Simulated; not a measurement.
Runs of the program on Li3Sb. It takes space group Fm-3m (No. 225, cubic). Conventional cell: a = 6.545 Å, b = 6.545 Å, c = 6.545 Å, α = 90.00°, β = 90.00°, γ = 90.00°. Sb (site symmetry m-3m) has 8 Li at 2.83 Å as nearest neighbours. Li (site symmetry -43m) has 4 Sb at 2.83 Å and 4 Li at 2.83 Å as nearest neighbours. Li (site symmetry m-3m) has 8 Li at 2.83 Å as nearest neighbours. The cell comes from a database or a generator and needn't be the stable form of this composition.

| task | level | cutoff (eV) | gap on the mesh (eV) | pressure (GPa) | V0 of scaled cells (Å³/atom) | B0 (GPa) |
| --- | --- | --- | --- | --- | --- | --- |
| equation of state | r2SCAN | - | - | - | 17.52 | 34 |
| band structure | PBEsol | 138 | (c) | (a) | - | - |
| band structure | LDA | 138 | 0.83 | (b) | - | - |
| band structure | r2SCAN | 138 | 1.20 | 0.0 | - | - |
| equation of state | PBEsol | - | - | - | 17.06 | 34 |

Alike in all rows: potentials or basis all-electron LAPW, scalar-relativistic; no spin polarisation; cell as given; k mesh 7 × 7 × 7; smearing fermi-dirac 0.05 eV; basis error allowed 0.002 eV/atom.

Task: Fill in the values left out.

Result: (a) -0.8; (b) -2.4; (c) 0.80.

Caveats: spin-orbit coupling is left out, which moves the levels of the heavy elements (some runs); the mesh misses the band edges, which the band path finds closer together (some runs).

A k mesh can miss the band edges, and the runs leave out spin-orbit coupling on Sb.

Not every run made on this cell is shown here.

Wall-clock times with 4 atoms in the input: LDA band structure, 3.9 s; PBEsol band structure, 4.4 s; r2SCAN band structure, 4.9 s; PBEsol equation of state, 8.9 s; r2SCAN equation of state, 13 s. They ran on 2 threads of Arm Neoverse V1 or Intel Xeon 6975P-C (Granite Rapids). This isn't a like-for-like benchmark. The hosts were shared, so the times are rough. The program was a development build.
